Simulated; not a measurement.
Sn on a Ti site in TiO2, calculated

Computed with a plane-wave PAW code (scalar-relativistic, PAW set soft_2): PBE, no spin polarisation, 420 eV cutoff, k-mesh 2×2×2 shifted by half a step.

The relaxed host crystal (Kohn–Sham gap 2.12 eV):

```
Ti O
1.0
    -1.89960    1.89960    4.84887
     1.89960   -1.89960    4.84887
     1.89960    1.89960   -4.84887
Ti O
2 4
Direct
  0.00000 0.00000 0.00000
  0.75000 0.25000 0.50000
  0.95648 0.45648 0.50000
  0.20648 0.20648 0.00000
  0.54352 0.04352 0.50000
  0.79352 0.79352 0.00000
```

Supercell of 30 atoms, rows of the matrix [[-1,0,-2],[0,-2,-1],[-1,1,1]] times the cell vectors; Sn on a Ti site at (0.000, 0.000, 0.000) in fractions of the cell above. Atoms are relaxed at the host's cell.

How does the lattice relax around the defect, and where do the electrons go?

Distances from the Sn atom (Å), by shell of the perfect crystal:

```
shell      perfect crystal    relaxed, charge 0
  6 O  1.96 (1.95 to 2.00)  2.04 (2.02 to 2.08)
```

| charge | gap of the cell on the mesh (eV) | carriers |
| --- | --- | --- |
| 0 | 2.48 | none in the bands |

On this mesh the host's own supercell has a gap of 2.32 eV.

Formation energy of the neutral defect: 4.80 eV, taking atoms from and to the elements' standard states (no corrections for gases), so it belongs to those chemical potentials alone.

Caveats: semilocal functionals make gaps too small, which shifts levels too; small supercell, so energies and levels can be off by tenths of an eV; the atoms kept the symmetry of the start, so a distorted state could lie lower.

Tin substitutes for titanium as an isovalent cation. Sn(IV), with a filled 4d shell and an empty 5s shell, supplies the same four electrons to the oxygen framework as Ti(IV), which fits the absence of carriers in the neutral cell. The main response is elastic: the mean Sn–O distance grows from 1.96 to 2.04 Å, as expected for a larger cation pushing its oxygen neighbours outward against the surrounding lattice.

The gap rises from 2.32 to 2.48 eV on the same mesh. This may reflect the interruption of the Ti 3d network that forms the conduction-band edge, but the change is too small to establish widening at dilute concentrations. The formation energy of 4.80 eV probably stems largely from titanium's greater affinity for oxygen, since the exchange releases elemental Ti and consumes elemental Sn. It is therefore no evidence against Sn dissolving under oxidising conditions, where exchange between the two oxides is the relevant reaction. Whether the Sn site can trap an added electron remains untested.

Time and hardware: 4 of the runs behind this (inputs of 6 to 30 atoms) needed 2.2 to 22 s of wall time each, on 8 threads of Arm Neoverse V2. Among them: PBE single point (30 atoms), 2.2 s; PBE cell relaxation (6 atoms), 9.9 s; PBE relaxation (30 atoms), 22 s. Launch command: `dft run input.yaml --threads 8 --pin off --max-ram 16384MiB --backend cpu --events-out ev --progress --plain --runs-dir out`. This isn't a like-for-like benchmark. The machines were shared, and the program was a development build.
